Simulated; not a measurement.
# GaN (wurtzite type): how the settings move a relaxation

Aim: see which settings change the result for GaN (wurtzite type), by how much, and at what cost.

Method: reference: DFT, PBE, PAW with the program's default frozen-core files, scalar-relativistic.

## 1. The starting structure

It takes space group P6_3mc (No. 186, hexagonal). Conventional cell: a = 2.773 Å, b = 2.773 Å, c = 4.518 Å, α = 90.00°, β = 90.00°, γ = 120.00°. Ga (site symmetry 3m) has 4 N at 1.70 Å as nearest neighbours. Around N (site symmetry 3m) lie 4 Ga at 1.70 Å.

Structure file:

```
CELL_PARAMETERS angstrom
2.77335 0.00000 0.00000
-1.38667 2.40179 0.00000
0.00000 0.00000 4.51816
ATOMIC_POSITIONS crystal
Ga 0.33333 0.66667 0.99965
Ga 0.66667 0.33333 0.49965
N 0.33333 0.66667 0.37635
N 0.66667 0.33333 0.87635
```

## 2. Reference

The input, input.yaml:

```yaml
crystal:
  lattice:
    - [2.7733491694, 0.0, 0.0]
    - [-1.3866745847, 2.4017908343, 0.0]
    - [0.0, 0.0, 4.5181591529]
  atoms:
    - { symbol: Ga, position: [0.3333333333, 0.6666666667, -0.0003515223] }
    - { symbol: Ga, position: [0.6666666667, 0.3333333333, 0.4996484777] }
    - { symbol: "N", position: [0.3333333333, 0.6666666667, 0.3763515223] }
    - { symbol: "N", position: [0.6666666667, 0.3333333333, 0.8763515223] }
kpoints:
  mp_grid: { grid: [13, 13, 7] }
scf:
  occupations: { method: fermi_dirac, width: 0.1 }
hamiltonian:
  xc: pbe
  pseudopotentials: { kind: paw }
output:
  forces: true
  stress: true
relax:
  f_tol: 0.005
  max_steps: 30
  cell: { stress_tol: 0.29, fix: [volume] }
```

The run is started by

```sh
> dft run input.yaml --threads 1 --pin off --max-ram 3072MiB --backend cpu --events-out ev --progress --plain --runs-dir out
```

## 3. Changed: occupations.width 0.005

input.yaml: that of step 2 with these lines changed.

```diff
@@ -13,3 +13,3 @@
 scf:
-  occupations: { method: fermi_dirac, width: 0.1 }
+  occupations: { method: fermi_dirac, width: 0.005 }
 hamiltonian:
```

Before running it: what results should come out? Wanted: for each run, ending; energy change; pressure; gap; force.

As calculated:

| run | ending | energy change | pressure (GPa) | gap (eV) | force (eV/Å) | cycles | time |
| --- | --- | --- | --- | --- | --- | --- | --- |
| reference | converged | 0 | 199.5 | 4.20 | 0.00 | 36 | 19 s |
| 1: occupations.width 0.005 | converged | 0.0 meV/atom (σ→0) | 199.5 | 4.20 | 0.00 | 36 | 20 s |

**Reading.** The changed input (smearing) leaves the energy the same to the digits printed. The structure is not at rest: the sound run finds 200 GPa, so these are no properties of the relaxed crystal. 

**Sources of the measured values.**

Reference works give room-temperature lattice constants of a = 3.189 Å and c = 5.185 Å [3] and a density of 6.1 g/cm³ [7]. Electron microscopy and diffraction on an epitaxial film on AlN-buffered sapphire gave spacings of 2.59 Å for (0002) and 2.76 Å for (10-10) [14], which match these constants to the precision quoted. The compiled linear expansion coefficients, probably means over a range above room temperature, are 3.17 × 10⁻⁶ /K along c and 5.59 × 10⁻⁶ /K along a [10]; the latter is high against the usual value of roughly 4 × 10⁻⁶ /K. A compiled Poisson's ratio of 0.378 for <0001>, from X-ray measurements of the relative changes of a and c [11], is unusual: the commonly accepted elastic constants give about 0.2 for uniaxial stress along c, and a strain ratio of about 0.5 for biaxial stress in the basal plane. Compiled Raman frequencies at room temperature are 145 (E2 low), 533 (A1 TO), 560 (E1 TO), 567 (E2 high) and 735 cm⁻¹ (A1 LO) [4]; an LO phonon energy of 91.2 meV [10] corresponds to the last of these. The molar specific heat is listed as 38 J/(mol K) at room temperature [5]. Calorimetry on solution-grown single crystals, n-type through oxygen donors, gave a Debye temperature of 863 ± 3 K from a fit between 300 and 1400 K, taken as independent of temperature and with a linear term for thermal expansion [6]. The compiled static dielectric constant is 9.5 perpendicular and 10.4 parallel to c [1], and the high-frequency constant is 5.35 [9].

The compiled band gap is 3.4 eV at 300 K and 3.5 eV at 0 K, and rises with pressure by 4.2 × 10⁻⁶ eV/bar [2]. Even the 0 K gap is lowered by zero-point motion, so a static-lattice gap should be larger. The A, B and C exciton transitions are listed at 3.4751 ± 0.0005, 3.4815 ± 0.001 and 3.493 ± 0.005 eV [4]. The corresponding exciton energies of 20 and 18.5 meV (A and B, photoreflectance) and 22.4 meV (C, photoluminescence) [4] are evidently binding energies; that of A is below the roughly 25 meV now usually accepted. Cyclotron resonance at 6 K gave an electron polaron mass of 0.22 m0 [4], which exceeds the bare band mass. An acoustic deformation potential of 8.54 eV for conduction electrons was deduced, without screening, from low-temperature mobilities of a two-dimensional electron gas [15]. In photoemission from a thick film on c-plane sapphire, Ga 3d and N 1s lie 17.67 and 394.96 eV below the valence-band maximum [8]. An A-plane film on R-plane sapphire, with the band edge extrapolated linearly to 2.06 ± 0.03 eV and Ga 3d at 19.70 eV [13], gives a Ga 3d separation in close agreement. For an unintentionally doped n-type epilayer on sapphire, a photoluminescence activation energy of 0.51 eV was interpreted as the capture barrier for DX-centre formation, with oxygen proposed as the donor [12]. That assignment is doubtful, since oxygen in GaN is known as a shallow donor at ambient pressure.

Sources

[1] a printed reference work, on semiconductor material properties and physical constants tables
[2] a printed reference work, on semiconductor band gaps and basic material parameters
[3] a printed reference work, on crystal structure and properties of common semiconductors
[4] a printed reference work, on lattice and electronic properties of gallium compounds
[5] a printed reference work, on thermal properties of wide bandgap nitride semiconductors
[6] "Heat capacity of $\alpha$-GaN: Isotope Effects" (2005, arXiv:cond-mat/0503522)
[7] a printed reference work, on crystal structures of III-V compound semiconductors
[8] "Valence band offset of β-Ga2O3/wurtzite GaN heterostructure measured by X-ray photoelectron spectroscopy" (2012, doi:10.1186/1556-276X-7-562)
[9] a printed reference work, on basic parameters of gallium nitride semiconductor
[10] a printed reference work, on material properties of III-nitride semiconductors and SiC
[11] a printed reference work, on physical properties of gallium and aluminum nitride
[12] "Metastability from Photoluminescence of n-type GaN" (2004, arXiv:cond-mat/0411224)
[13] "Band offsets of non-polar A-plane GaN/AlN and AlN/GaN heterostructures measured by X-ray photoemission spectroscopy" (2014, doi:10.1186/1556-276X-9-470)
[14] "Study of Edge and Screw Dislocation Density in GaN/Al2O3 Heterostructure" (2019, doi:10.3390/ma12244205)
[15] a printed reference work, on electron transport and Hall analysis of GaN

Of two timed runs behind this (inputs of 4 atoms), the shorter needed 19 s of wall time and the longer 20 s, on one thread of Intel Xeon Platinum 8488C (Sapphire Rapids). The hosts were shared with other jobs. The program was a development build.
